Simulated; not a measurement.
# FePt3 (Pm-3m): equation of state

An exercise on one series of results from a longer session: the logs are not shown, and one member is left open.

Program: an electronic-structure code. Level of theory: DFT PBE, scalar-relativistic, plane waves, PAW. These are calculated values, not measurements.

Spin polarisation is switched off on purpose; where the compound carries moments, volume, stiffness and gap are then not the real material's.

## The structure to begin with

It takes space group Pm-3m (No. 221, cubic). Conventional cell: a = 3.862 Å, b = 3.862 Å, c = 3.862 Å, α = 90.00°, β = 90.00°, γ = 90.00°. Fe (site symmetry m-3m) is surrounded by 12 Pt at 2.73 Å. Pt (site symmetry 4/mmm) has 4 Fe at 2.73 Å and 8 Pt at 2.73 Å as nearest neighbours.

As a file:

```cif
data_structure
_symmetry_space_group_name_H-M 'Pm-3m'
_symmetry_Int_Tables_number 221
_cell_length_a 3.8625
_cell_length_b 3.8625
_cell_length_c 3.8625
_cell_angle_alpha 90.000
_cell_angle_beta 90.000
_cell_angle_gamma 90.000
_cell_volume 57.62
loop_
_atom_site_label
_atom_site_type_symbol
_atom_site_symmetry_multiplicity
_atom_site_Wyckoff_symbol
_atom_site_fract_x
_atom_site_fract_y
_atom_site_fract_z
_atom_site_occupancy
Fe1 Fe 1 a 0.00000 0.00000 0.00000 1
Pt1 Pt 3 c 0.00000 0.50000 0.50000 1
```

This cell comes from an earlier session at PBE: 14.406 Å³/atom at 0.00 GPa, on a 10×10×10 mesh.

Volume factors to run: 0.980, 1.020, 0.960, 1.040.

The first run:

Input file input.yaml:

```yaml
crystal:
  lattice:
    - [3.8365454265, 0.0, 0.0]
    - [0.0, 3.8365454265, 0.0]
    - [0.0, 0.0, 3.8365454265]
  atoms:
    - { symbol: Fe, position: [0.0, 0.0, 0.0] }
    - { symbol: Pt, position: [0.0, 0.5, 0.5] }
    - { symbol: Pt, position: [0.5, 0.0, 0.5] }
    - { symbol: Pt, position: [0.5, 0.5, 0.0] }
basis:
  ecutwfc: 420
  ecutrho_ratio: 4
kpoints:
  mp_grid: { grid: [10, 10, 10] }
hamiltonian:
  xc: pbe
scf:
  occupations: { method: gaussian, width: 0.05 }
output:
  forces: true
  stress: true
  eigenvalues: true
```

Launch:

```console
> dft run input.yaml --threads 1 --pin off --max-ram 2560MiB --backend cpu --events-out ev --progress --plain --runs-dir out
```

Among the steps run: At 0.980 of the relaxed volume; Scaling the volume by 1.020; Scaling the volume by 0.960; Scaling the volume by 1.040.

One of the session's tables, all rows but one given; the rest of the session is left out.

It belongs to the step «The fit». 

| volume (Å³/atom) | energy (meV/atom) | pressure (GPa) |
| --- | --- | --- |
| 13.829 | 19.75 | 11.50 |
| 14.118 | ? | ? |
| 14.406 | 0.00 | 0.00 |
| 14.694 | 4.40 | -4.76 |
| 14.982 | 16.84 | -8.95 |

**Question.** Estimate the row for volume (Å³/atom) = 14.118.

Worked estimate for «energy (meV/atom)». A straight line through the neighbours (13.829, 19.75) and (14.406, 0.00) gives 19.75 + (0.00 − 19.75) × (14.118 − 13.829) / (14.406 − 13.829) = 9.86; a parabola fitted to 3 rows on both sides gives 5.09.

As computed: energy (meV/atom): 4.71; pressure (GPa): 5.39. In «energy (meV/atom)» the line misses by +5.15 and the parabola by +0.38.

Run times: 5 of the runs behind this (inputs of 4 atoms) took 12 s to 1.9 min of wall time each (median 13 s), on one thread of Intel Xeon at 2.5 GHz (Skylake/Cascade Lake). The hosts were shared with other jobs. The program was a development build.
